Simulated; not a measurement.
# Au under changes of volume

One of the cells (18.207 Å³/atom); the others are scaled copies at fixed shape and fractional positions:

```xyz
1
Lattice="-1.6573 1.6573 1.6573 1.6573 -1.6573 1.6573 1.6573 1.6573 -1.6573" Properties=species:S:1:pos:R:3 pbc="T T T"
Au    0.0000    0.0000    0.0000
```

This isn't the form of Au at room conditions, which is fcc.

```yaml
Program: an electronic-structure code
Functional: r2SCAN
Potentials_or_basis: all-electron LAPW, scalar-relativistic
Cutoff: 251 eV (chosen from the basis error)
Basis_error_allowed: 0.001 eV/atom
k_mesh: 11 × 11 × 11
Occupations: fermi-dirac, width 0.05 eV
Spin: no spin polarisation
```

| volume (Å³/atom) | energy over the lowest point (meV/atom) | pressure (GPa) |
| --- | --- | --- |
| 17.115 | 7.75 | 5.1 |
| 17.479 | 0.18 | 1.6 |
| 17.843 | 0.00 | -1.5 |
| 18.207 | ? | ? |
| 18.571 | 18.46 | -6.5 |
| 18.935 | 35.53 | -8.5 |
| 19.299 | 56.92 | -10.3 |

Question: What does the run at 18.207 Å³/atom give?

Answer: Energy over the lowest point 6.36 meV/atom; pressure -4.2 GPa.

Worked out: A Birch-Murnaghan fit of order 3 (a polynomial in V^(-2/3)) to the other rows has its minimum at 17.67 Å³/atom with B0 = V·E''(V) = 148 GPa and B' = 5.5. It gives 6.39 meV/atom at 18.207 Å³/atom, against the run's 6.36, and -dE/dV = -4.1 GPa, against -4.2.

Energies are extrapolated to zero smearing.

Timing: 7 timed runs behind this (r2SCAN single point) took 8.8 to 10 s of wall time each (median 9.7 s), on one thread of Arm Neoverse V2. Launch command: `dft run input.yaml --threads 1 --pin off --max-ram 3072MiB --backend cpu --events-out ev --progress --plain --runs-dir out`. The hosts were shared, so the times are rough. The program was a development build.
